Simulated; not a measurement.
Lu-175 fingerprints of the forms of SrLu₂O₄

Method: Kohn–Sham DFT, r2SCAN, plane waves and PAW, scalar-relativistic, 500 eV cutoff. Q(Lu-175) = 3490 mb, I = 7/2. The cells come from the Materials Project (computed, not necessarily observed phases), with the atoms as given. Calculated pressures reach 3 GPa in size and forces 0.4 eV/Å in them. Spin–orbit coupling is left out, which moves gradients at and beside heavy atoms (Lu) by some per cent and at some sites by far more.

Q: A calculated Lu-175 parameter set reads: |C_Q| = 1919 MHz, η = 0.00. Which structure does it belong to?
A. Fd-3m, 14 atoms in the cell run; Lu site: 6 O at 2.22 Å
B. Cmcm, 14 atoms in the cell run; Lu site: 6 O at 2.15–2.35 Å

A: A. SrLu2O4 in Fd-3m gives |C_Q| = 1919 MHz, η = 0.00; there Lu has 6 O at 2.22 Å. SrLu2O4 in Cmcm gives |C_Q| = 1461 MHz, η = 0.76; there Lu has 6 O at 2.15–2.35 Å.

Timing: of two timed runs behind this (inputs of 14 atoms), the shorter needed 52 s of wall time and the longer 2.3 min, on one thread of Arm Neoverse V1. The hosts were shared with other jobs. The program was a development build.
